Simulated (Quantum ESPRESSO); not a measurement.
# PIr2: equation of state with r2SCAN

The system is PIr2.

```xyz
3
Lattice="0.0000 2.7675 2.7675 2.7675 0.0000 2.7675 2.7675 2.7675 0.0000" Properties=species:S:1:pos:R:3 pbc="T T T"
Ir    4.1513    4.1513    4.1513
Ir    1.3838    1.3838    1.3838
P     0.0000    0.0000    0.0000
```

```
Program             : Quantum ESPRESSO 7.5
Task                : equation of state
Functional          : r2SCAN
Potentials or basis : SG15 PBE 1.2
Cutoff              : 925 eV
Density cutoff      : 3701 eV
k mesh              : 6 × 6 × 6
Occupations         : fermi-dirac, width 0.05 eV
Spin                : no spin polarisation
Symmetry            : off
Mixing beta         : 0.5
Most SCF iterations : 120
SCF threshold       : 1e-08 Ry
```

```json
{
  "Equilibrium volume": "14.27 Å³/atom",
  "Bulk modulus": "301 GPa",
  "Pressure derivative of the bulk modulus": "4.9"
}
```

Energy against volume, from the lowest point:
| volume (Å³/atom) | energy (meV/atom) |
| --- | --- |
| 13.283 | 71.94 |
| 13.566 | 34.42 |
| 13.848 | 10.95 |
| 14.131 | 0.00 |
| 14.414 | 0.17 |
| 14.696 | 10.24 |
| 14.979 | 29.10 |

All runs of the series together: 21 min on 2 threads of Arm Neoverse V2 (shared host).

Caveat: the potentials were made for another functional, which shifts forces and pressure. The run has no spin-orbit coupling, so splittings on Ir are missing.
